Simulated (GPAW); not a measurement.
TaN:

```xyz
2
Lattice="2.9380 0.0000 0.0000 -1.4690 2.5444 0.0000 0.0000 0.0000 2.8830" Properties=species:S:1:pos:R:3 pbc="T T T"
Ta    0.0000    0.0000    1.4415
N     1.4690    0.8481    0.0000
```

| Quantity | Value |
| --- | --- |
| Program | GPAW 26.7.0 |
| Task | relaxation of cell and atoms |
| Functional | PBEsol |
| Dispersion | D3(BJ) |
| Potentials or basis | PAW data sets generated in the run's folder for this functional |
| Cutoff | 800 eV |
| Basis | pw |
| k mesh | 9 × 9 × 8 |
| Occupations | fermi-dirac, width 0.05 eV |
| Spin | no spin polarisation |

At the start: pressure -11.9 GPa; volume 10.78 Å³/atom.

Problem. Where does the relaxation end?

Solution. Over 5 steps the energy falls by 12.3 meV/atom and the volume is 10.42 Å³/atom (-3.3 %); space group P-6m2 (No. 187, to 0.05 Å).

The path:
| step | energy change (eV) | largest force (eV/Å) | pressure (GPa) | volume (Å³) |
| --- | --- | --- | --- | --- |
| 1 | 0.0000 | 0.0000 | -11.89 | 21.55 |
| 2 | -0.0192 | 0.0000 | -6.01 | 21.19 |
| 3 | -0.0244 | 0.0000 | 0.25 | 20.83 |
| 4 | -0.0245 | 0.0000 | 0.01 | 20.84 |
| 5 | -0.0245 | 0.0000 | -0.07 | 20.84 |

Final structure:
```xyz
2
Lattice="2.9036 0.0000 0.0000 -1.4518 2.5146 0.0000 0.0000 0.0000 2.8548" Properties=species:S:1:pos:R:3 pbc="T T T"
Ta    0.0000    0.0000    1.4274
N     1.4518    0.8382    0.0000
```

Caveat: the real-space grid changes only in steps as the cell moves; pairwise dispersion overbinds metals, which lowers pressure and volume.

Cost: the PBEsol+D3(BJ) cell relaxation behind this (2 atoms in its input) took 61 s (wall time) on one thread of Arm Neoverse V2. The host was shared, so the time is rough.
